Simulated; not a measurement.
**LaSe (rocksalt): from the first guess to the electronic structure**

Aim: bring LaSe (rocksalt) to zero pressure, then compute its bands, density of states and charges.

Program: an electronic-structure code. Level of theory: DFT HSE06, scalar-relativistic, plane waves, PAW (the target; the first runs use scalar-relativistic PBE). These are calculated values, not measurements.

**Experimental background.**

“Elastic constants and high-pressure structural transitions in lanthanum monochalcogenides from experiment and theory”, 2007, arxiv:cond-mat/0701778 reports, for a powder of LaSe: lattice constant a 6.067 Å.

How close the calculation comes is told below.

**1. The starting structure**

It takes space group Fm-3m (No. 225, cubic). The conventional cell has a = 6.068 Å, b = 6.068 Å, c = 6.068 Å, α = 90.00°, β = 90.00°, γ = 90.00°. Around La (site symmetry m-3m) lie 6 Se at 3.03 Å. Se (site symmetry m-3m) is surrounded by 6 La at 3.03 Å.

Coordinates:

```
La Se
1.0
     0.00000    3.03405    3.03405
     3.03405    0.00000    3.03405
     3.03405    3.03405    0.00000
La Se
1 1
Direct
  0.50000 0.50000 0.50000
  0.00000 0.00000 0.00000
```

**2. At the starting volume (PBE, 6×6×6 mesh)**

File input.yaml:

```yaml
crystal:
  lattice:
    - [0.0, 3.0340465809, 3.0340465809]
    - [3.0340465809, 0.0, 3.0340465809]
    - [3.0340465809, 3.0340465809, 0.0]
  atoms:
    - { symbol: La, position: [0.5, 0.5, 0.5] }
    - { symbol: Se, position: [0.0, 0.0, 0.0] }
basis:
  ecutwfc: 420
  ecutrho_ratio: 4
kpoints:
  mp_grid: { grid: [6, 6, 6] }
hamiltonian:
  xc: pbe
scf:
  occupations: { method: gaussian, width: 0.05 }
output:
  forces: true
  stress: true
  eigenvalues: true
```

Launch:

```console
$ dft run input.yaml --threads 4 --pin off --max-ram 8192MiB --backend cpu --events-out ev --progress --plain --runs-dir out
```

Output, shortened:

```text
Warning: RAYON_NUM_THREADS=4 ignored (pool sized by the plan → 4); use --threads N
[...]
Pseudopotentials: kind: paw
Pseudopotential: La, paw, valence charge 11, recommended cutoff 420 eV (normal), La.paw
Pseudopotential: Se, paw, valence charge 16, recommended cutoff 420 eV (normal), Se.paw
Functional definition: PBE
[...]
Crystal: 2 atoms, lattice volume = 55.859 Å³
Basis set: ecut = 420 eV, 1067 PW (Γ), exchange–correlation on 60×60×60 points (8 copies of the dense FFT grid, shifted against one another)
Bands: 18, of which v1, the nominal top of the filled ones, is band 14 counted from 1 (13 counted from 0)
Symmetry: 48 space group operations
Space group: Fm-3m (ITA 225), of the structure as read, at distance tolerance 3.8e-5 Å
k-points: 16 of 216
[...]
SCF iter   1: F=—  HF=-11723.176303 eV  |F-HF|=—  |Δ(HF+E_count)|=         —  Δρ=1.68e-3  dr2=1.62e-3  ethr=1.77e-3  ⟨swp⟩=4.1  Hψ=1147  notcnv=0
[...]
SCF iter   6: F=-11723.175292 eV  HF=-11723.175292 eV  |F-HF|=3.36e-8  |Δ(HF+E_count)|=   3.10e-7  Δρ=1.04e-5  dr2=8.18e-8  ethr=3.70e-10  ⟨swp⟩=4.8  Hψ=1186  notcnv=0
[...]
SCF converged after 6 iterations
Free energy (F): -11723.175292 eV
[...]
E sigma→0 (E₀):  -11723.174295 eV
Entropy (-TS):   -0.001996 eV (-0.998 meV/atom)
Fermi energy:    12.259888 eV
[...]
--- Forces (eV/Å), atoms counted from 1 ---
  atom   1  La     0.00000000    -0.00000000    -0.00000000
  atom   2  Se     0.00000000    -0.00000000    -0.00000000
[...]
--- Stress (GPa, compression-positive) ---
        1.271245      -0.000000      -0.000000
        0.000000       1.271245       0.000000
       -0.000000       0.000000       1.271245
  P = ⅓ Tr σ = 1.2712 GPa (12.712 kbar)
--- Band table (eV; the first three rows and the last of 16) ---
  k-point 0: bands = ["-36.3258", "-36.3258", "-36.3168", "-36.3168", "-36.3168", "-21.1272", "-4.7144", "-4.7144", "-4.7144", "-1.9942", "9.1965", "9.1965", "9.1965", "12.2705", "12.2705", "12.2705", "13.1572", "13.1572"]
[...]
```

Run time: 0.38 s. Hardware: 4 threads of Intel Xeon Platinum 8488C (Sapphire Rapids), shared host; peak memory 0.41 GiB.

In short: volume 27.930 Å³/atom, pressure 1.27 GPa, a metal on this mesh.

**3. Stepping to 28.166 Å³/atom (PBE, 6×6×6 mesh)**

input.yaml: that of step 2 with these lines changed.

```diff
@@ -2,5 +2,5 @@
   lattice:
-    - [0.0, 3.0340465809, 3.0340465809]
-    - [3.0340465809, 0.0, 3.0340465809]
-    - [3.0340465809, 3.0340465809, 0.0]
+    - [0.0, 3.0425936263, 3.0425936263]
+    - [3.0425936263, 0.0, 3.0425936263]
+    - [3.0425936263, 3.0425936263, 0.0]
   atoms:
```

Launch:

```console
$ dft run input.yaml --threads 4 --pin off --max-ram 8192MiB --backend cpu --events-out ev --progress --plain --runs-dir out
```

Output, shortened:

```text
Warning: RAYON_NUM_THREADS=4 ignored (pool sized by the plan → 4); use --threads N
[...]
Pseudopotentials: kind: paw
Pseudopotential: La, paw, valence charge 11, recommended cutoff 420 eV (normal), La.paw
Pseudopotential: Se, paw, valence charge 16, recommended cutoff 420 eV (normal), Se.paw
Functional definition: PBE
[...]
Crystal: 2 atoms, lattice volume = 56.333 Å³
Basis set: ecut = 420 eV, 1067 PW (Γ), exchange–correlation on 60×60×60 points (8 copies of the dense FFT grid, shifted against one another)
Bands: 18, of which v1, the nominal top of the filled ones, is band 14 counted from 1 (13 counted from 0)
Symmetry: 48 space group operations
Space group: Fm-3m (ITA 225), of the structure as read, at distance tolerance 3.8e-5 Å
k-points: 16 of 216
[...]
SCF iter   1: F=—  HF=-11723.179041 eV  |F-HF|=—  |Δ(HF+E_count)|=         —  Δρ=1.71e-3  dr2=1.64e-3  ethr=1.77e-3  ⟨swp⟩=4.0  Hψ=1149  notcnv=0
[...]
SCF iter   6: F=-11723.178129 eV  HF=-11723.178129 eV  |F-HF|=3.02e-8  |Δ(HF+E_count)|=   3.29e-7  Δρ=1.06e-5  dr2=9.58e-8  ethr=3.70e-10  ⟨swp⟩=5.2  Hψ=1215  notcnv=0
[...]
SCF converged after 6 iterations
Free energy (F): -11723.178129 eV
[...]
E sigma→0 (E₀):  -11723.177112 eV
Entropy (-TS):   -0.002034 eV (-1.017 meV/atom)
Fermi energy:    12.148417 eV
[...]
--- Forces (eV/Å), atoms counted from 1 ---
  atom   1  La     0.00000000    -0.00000000    -0.00000000
  atom   2  Se     0.00000000    -0.00000000    -0.00000000
[...]
--- Stress (GPa, compression-positive) ---
        0.653600       0.000000      -0.000000
        0.000000       0.653600      -0.000000
        0.000000      -0.000000       0.653600
  P = ⅓ Tr σ = 0.6536 GPa (6.536 kbar)
--- Band table (eV; the first three rows and the last of 16) ---
  k-point 0: bands = ["-36.4379", "-36.4379", "-36.4290", "-36.4290", "-36.4290", "-21.2650", "-4.8525", "-4.8525", "-4.8525", "-2.0900", "9.0852", "9.0852", "9.0852", "12.1616", "12.1616", "12.1616", "13.0375", "13.0375"]
[...]
```

Wall time 0.37 s (4 threads of Intel Xeon Platinum 8488C (Sapphire Rapids), shared host); peak memory 0.41 GiB.

In short: volume 28.166 Å³/atom, pressure 0.65 GPa, a metal on this mesh.

**4. Stepping to 28.429 Å³/atom (PBE, 6×6×6 mesh)**

input.yaml: that of step 3 with these lines changed.

```diff
@@ -2,5 +2,5 @@
   lattice:
-    - [0.0, 3.0425936263, 3.0425936263]
-    - [3.0425936263, 0.0, 3.0425936263]
-    - [3.0425936263, 3.0425936263, 0.0]
+    - [0.0, 3.052034145, 3.052034145]
+    - [3.052034145, 0.0, 3.052034145]
+    - [3.052034145, 3.052034145, 0.0]
   atoms:
```

Launch:

```console
$ dft run input.yaml --threads 4 --pin off --max-ram 8192MiB --backend cpu --events-out ev --progress --plain --runs-dir out
```

Output, shortened:

```text
Warning: RAYON_NUM_THREADS=4 ignored (pool sized by the plan → 4); use --threads N
[...]
Pseudopotentials: kind: paw
Pseudopotential: La, paw, valence charge 11, recommended cutoff 420 eV (normal), La.paw
Pseudopotential: Se, paw, valence charge 16, recommended cutoff 420 eV (normal), Se.paw
Functional definition: PBE
[...]
Crystal: 2 atoms, lattice volume = 56.859 Å³
Basis set: ecut = 420 eV, 1139 PW (Γ), exchange–correlation on 60×60×60 points (8 copies of the dense FFT grid, shifted against one another)
Bands: 18, of which v1, the nominal top of the filled ones, is band 14 counted from 1 (13 counted from 0)
Symmetry: 48 space group operations
Space group: Fm-3m (ITA 225), of the structure as read, at distance tolerance 3.8e-5 Å
k-points: 16 of 216
[...]
SCF iter   1: F=—  HF=-11723.180266 eV  |F-HF|=—  |Δ(HF+E_count)|=         —  Δρ=1.70e-3  dr2=1.62e-3  ethr=1.77e-3  ⟨swp⟩=4.1  Hψ=1139  notcnv=0
[...]
SCF iter   6: F=-11723.179193 eV  HF=-11723.179193 eV  |F-HF|=3.75e-8  |Δ(HF+E_count)|=   3.79e-7  Δρ=1.12e-5  dr2=9.30e-8  ethr=3.70e-10  ⟨swp⟩=5.0  Hψ=1238  notcnv=0
[...]
SCF converged after 6 iterations
Free energy (F): -11723.179193 eV
[...]
E sigma→0 (E₀):  -11723.178156 eV
Entropy (-TS):   -0.002073 eV (-1.036 meV/atom)
Fermi energy:    12.026396 eV
[...]
--- Forces (eV/Å), atoms counted from 1 ---
  atom   1  La     0.00000000     0.00000000     0.00000000
  atom   2  Se     0.00000000    -0.00000000    -0.00000000
[...]
--- Stress (GPa, compression-positive) ---
        0.000186       0.000000       0.000000
        0.000000       0.000186       0.000000
        0.000000       0.000000       0.000186
  P = ⅓ Tr σ = 0.0002 GPa (0.002 kbar)
--- Band table (eV; the first three rows and the last of 16) ---
  k-point 0: bands = ["-36.5602", "-36.5602", "-36.5515", "-36.5515", "-36.5515", "-21.4160", "-5.0037", "-5.0037", "-5.0037", "-2.1946", "8.9637", "8.9637", "8.9637", "12.0423", "12.0423", "12.0423", "12.9065", "12.9065"]
[...]
```

Run time: 0.4 s. Hardware: 4 threads of Intel Xeon Platinum 8488C (Sapphire Rapids), shared host; peak memory 0.42 GiB.

Read off: volume 28.429 Å³/atom, pressure 0.00 GPa, metallic.

**5. First run at HSE06**

input.yaml: that of step 4 with these lines changed.

```diff
@@ -14,3 +14,3 @@
 hamiltonian:
-  xc: pbe
+  xc: hse06
 scf:
```

Launch:

```console
$ dft run input.yaml --threads 4 --pin off --max-ram 8192MiB --backend cpu --events-out ev --progress --plain --runs-dir out
```

Output, shortened:

```text
Warning: output.stress: scf.convergence.dr2_threshold = 1e-7 eV (the SCF's general default) is looser than the 2e-10 eV advised for a printed stress (1e-10 eV for each atom of the cell: 2). What an SCF threshold leaves in a stress goes as its square root, and in the free energy as the [...]
Warning: output.stress: scf.exx.energy_threshold = 1e-6 eV is looser than the 2e-8 eV advised for a stress under a hybrid functional (1e-8 eV for each atom of the cell: 2). Every SCF of the exchange loop can meet its threshold on dr2 while the loop round them stops early: no threshold on [...]
Warning: RAYON_NUM_THREADS=4 ignored (pool sized by the plan → 4); use --threads N
[...]
Pseudopotentials: kind: paw
Pseudopotential: La, paw, valence charge 11, recommended cutoff 420 eV (normal), La.paw
Pseudopotential: Se, paw, valence charge 16, recommended cutoff 420 eV (normal), Se.paw
Functional definition: HSE06
[...]
Crystal: 2 atoms, lattice volume = 56.859 Å³
Basis set: ecut = 420 eV, 1139 PW (Γ), exchange–correlation on 60×60×60 points (8 copies of the dense FFT grid, shifted against one another)
[...]
hybrid outer 2: dexx = +7.937e-7 eV, tail = 1.70e-8 eV, Δε = 3.47e-3 eV (about 8.69e-5 eV left of the loop's levels)
hybrid SCF converged: 2 outer / 11 inner (+9 warm-up), last move |dexx| = 7.94e-7 eV, tail = 1.70e-8 eV
Stability not checked: this state was not tested for a lower state beside it, because the functional holds exact exchange (a hybrid, or Hartree-Fock), whose exchange loop this test does not read (fock_operator; see scf.lower_state_search)
Free energy (F): -11729.414084 eV
Frozen-core exchange: fock
[...]
E sigma→0 (E₀):  -11729.413660 eV
Entropy (-TS):   -0.000847 eV (-0.424 meV/atom)
Fermi energy:    12.276543 eV
[...]
--- Forces (eV/Å), atoms counted from 1 ---
  atom   1  La     0.00000000    -0.00000000     0.00000000
  atom   2  Se    -0.00000000    -0.00000000     0.00000000
[...]
--- Stress (GPa, compression-positive) ---
       -1.071167      -0.000000       0.000000
       -0.000000      -1.071167       0.000000
        0.000000       0.000000      -1.071167
  P = ⅓ Tr σ = -1.0712 GPa (-10.712 kbar)
--- Band table (eV; the first three rows and the last of 16) ---
  k-point 0: bands = ["-40.6997", "-40.6997", "-40.6934", "-40.6934", "-40.6934", "-24.3254", "-6.7466", "-6.7466", "-6.7466", "-3.7955", "8.4601", "8.4601", "8.4601", "12.1885", "12.1885", "12.1885", "13.2009", "13.2009"]
[...]
```

Wall time 17 s (4 threads of Intel Xeon Platinum 8488C (Sapphire Rapids), shared host); peak memory 2 GiB.

Read off: volume 28.429 Å³/atom, pressure -1.07 GPa, a metal on this mesh.

**6. Volume 28.226 Å³/atom**

input.yaml: that of step 5 with these lines changed.

```diff
@@ -2,5 +2,5 @@
   lattice:
-    - [0.0, 3.052034145, 3.052034145]
-    - [3.052034145, 0.0, 3.052034145]
-    - [3.052034145, 3.052034145, 0.0]
+    - [0.0, 3.0447518097, 3.0447518097]
+    - [3.0447518097, 0.0, 3.0447518097]
+    - [3.0447518097, 3.0447518097, 0.0]
   atoms:
```

Launch:

```console
$ dft run input.yaml --threads 4 --pin off --max-ram 8192MiB --backend cpu --events-out ev --progress --plain --runs-dir out
```

Output, shortened:

```text
Warning: output.stress: scf.convergence.dr2_threshold = 1e-7 eV (the SCF's general default) is looser than the 2e-10 eV advised for a printed stress (1e-10 eV for each atom of the cell: 2). What an SCF threshold leaves in a stress goes as its square root, and in the free energy as the [...]
Warning: output.stress: scf.exx.energy_threshold = 1e-6 eV is looser than the 2e-8 eV advised for a stress under a hybrid functional (1e-8 eV for each atom of the cell: 2). Every SCF of the exchange loop can meet its threshold on dr2 while the loop round them stops early: no threshold on [...]
Warning: RAYON_NUM_THREADS=4 ignored (pool sized by the plan → 4); use --threads N
[...]
Pseudopotentials: kind: paw
Pseudopotential: La, paw, valence charge 11, recommended cutoff 420 eV (normal), La.paw
Pseudopotential: Se, paw, valence charge 16, recommended cutoff 420 eV (normal), Se.paw
Functional definition: HSE06
[...]
Crystal: 2 atoms, lattice volume = 56.453 Å³
Basis set: ecut = 420 eV, 1067 PW (Γ), exchange–correlation on 60×60×60 points (8 copies of the dense FFT grid, shifted against one another)
[...]
hybrid outer 2: dexx = +8.059e-7 eV, tail = 1.95e-8 eV, Δε = 3.46e-3 eV (about 9.23e-5 eV left of the loop's levels)
hybrid SCF converged: 2 outer / 11 inner (+9 warm-up), last move |dexx| = 8.06e-7 eV, tail = 1.95e-8 eV
Stability not checked: this state was not tested for a lower state beside it, because the functional holds exact exchange (a hybrid, or Hartree-Fock), whose exchange loop this test does not read (fock_operator; see scf.lower_state_search)
Free energy (F): -11729.416153 eV
Frozen-core exchange: fock
[...]
E sigma→0 (E₀):  -11729.415730 eV
Entropy (-TS):   -0.000846 eV (-0.423 meV/atom)
Fermi energy:    12.369751 eV
[...]
--- Forces (eV/Å), atoms counted from 1 ---
  atom   1  La     0.00000000     0.00000000     0.00000000
  atom   2  Se    -0.00000000     0.00000000     0.00000000
[...]
--- Stress (GPa, compression-positive) ---
       -0.559345      -0.000000       0.000000
       -0.000000      -0.559345      -0.000000
       -0.000000       0.000000      -0.559345
  P = ⅓ Tr σ = -0.5593 GPa (-5.593 kbar)
--- Band table (eV; the first three rows and the last of 16) ---
  k-point 0: bands = ["-40.6052", "-40.6052", "-40.5988", "-40.5988", "-40.5988", "-24.2058", "-6.6275", "-6.6275", "-6.6275", "-3.7170", "8.5538", "8.5538", "8.5538", "12.2802", "12.2802", "12.2802", "13.3019", "13.3019"]
[...]
```

Run time: 19 s. Hardware: 4 threads of Intel Xeon Platinum 8488C (Sapphire Rapids), shared host; peak memory 1.9 GiB.

Read off: volume 28.226 Å³/atom, pressure -0.56 GPa, no gap.

**7. Stepping to 28.013 Å³/atom**

input.yaml: that of step 6 with these lines changed.

```diff
@@ -2,5 +2,5 @@
   lattice:
-    - [0.0, 3.0447518097, 3.0447518097]
-    - [3.0447518097, 0.0, 3.0447518097]
-    - [3.0447518097, 3.0447518097, 0.0]
+    - [0.0, 3.0370719092, 3.0370719092]
+    - [3.0370719092, 0.0, 3.0370719092]
+    - [3.0370719092, 3.0370719092, 0.0]
   atoms:
```

Launch:

```console
$ dft run input.yaml --threads 4 --pin off --max-ram 8192MiB --backend cpu --events-out ev --progress --plain --runs-dir out
```

Output, shortened:

```text
Warning: output.stress: scf.convergence.dr2_threshold = 1e-7 eV (the SCF's general default) is looser than the 2e-10 eV advised for a printed stress (1e-10 eV for each atom of the cell: 2). What an SCF threshold leaves in a stress goes as its square root, and in the free energy as the [...]
Warning: output.stress: scf.exx.energy_threshold = 1e-6 eV is looser than the 2e-8 eV advised for a stress under a hybrid functional (1e-8 eV for each atom of the cell: 2). Every SCF of the exchange loop can meet its threshold on dr2 while the loop round them stops early: no threshold on [...]
Warning: RAYON_NUM_THREADS=4 ignored (pool sized by the plan → 4); use --threads N
[...]
Pseudopotentials: kind: paw
Pseudopotential: La, paw, valence charge 11, recommended cutoff 420 eV (normal), La.paw
Pseudopotential: Se, paw, valence charge 16, recommended cutoff 420 eV (normal), Se.paw
Functional definition: HSE06
[...]
Crystal: 2 atoms, lattice volume = 56.027 Å³
Basis set: ecut = 420 eV, 1067 PW (Γ), exchange–correlation on 60×60×60 points (8 copies of the dense FFT grid, shifted against one another)
[...]
hybrid outer 2: dexx = +8.426e-7 eV, tail = 1.97e-8 eV, Δε = 3.48e-3 eV (about 9.31e-5 eV left of the loop's levels)
hybrid SCF converged: 2 outer / 11 inner (+8 warm-up), last move |dexx| = 8.43e-7 eV, tail = 1.97e-8 eV
Stability not checked: this state was not tested for a lower state beside it, because the functional holds exact exchange (a hybrid, or Hartree-Fock), whose exchange loop this test does not read (fock_operator; see scf.lower_state_search)
Free energy (F): -11729.416906 eV
Frozen-core exchange: fock
[...]
E sigma→0 (E₀):  -11729.416484 eV
Entropy (-TS):   -0.000844 eV (-0.422 meV/atom)
Fermi energy:    12.468798 eV
[...]
--- Forces (eV/Å), atoms counted from 1 ---
  atom   1  La     0.00000000    -0.00000000    -0.00000000
  atom   2  Se    -0.00000000    -0.00000000    -0.00000000
[...]
--- Stress (GPa, compression-positive) ---
       -0.000190       0.000000      -0.000000
        0.000000      -0.000190      -0.000000
       -0.000000       0.000000      -0.000190
  P = ⅓ Tr σ = -0.0002 GPa (-0.002 kbar)
--- Band table (eV; the first three rows and the last of 16) ---
  k-point 0: bands = ["-40.5047", "-40.5047", "-40.4981", "-40.4981", "-40.4981", "-24.0788", "-6.5008", "-6.5008", "-6.5008", "-3.6334", "8.6536", "8.6536", "8.6536", "12.3775", "12.3775", "12.3775", "13.4094", "13.4094"]
[...]
```

It took 19 s on 4 threads of Intel Xeon Platinum 8488C (Sapphire Rapids), shared host; peak memory 2 GiB.

This gives: volume 28.013 Å³/atom, pressure 0.00 GPa, no gap.

**8. Pressure against volume so far**

```csv
step,level,mesh,relaxed,volume (Å³/atom),pressure (GPa)
2,PBE,6×6×6,nothing,27.930,1.27
3,PBE,6×6×6,nothing,28.166,0.65
4,PBE,6×6×6,nothing,28.429,0.00
5,HSE06,6×6×6,nothing,28.429,-1.07
6,HSE06,6×6×6,nothing,28.226,-0.56
7,HSE06,6×6×6,nothing,28.013,0.00
```

(Part 1 of 2 ends here.)
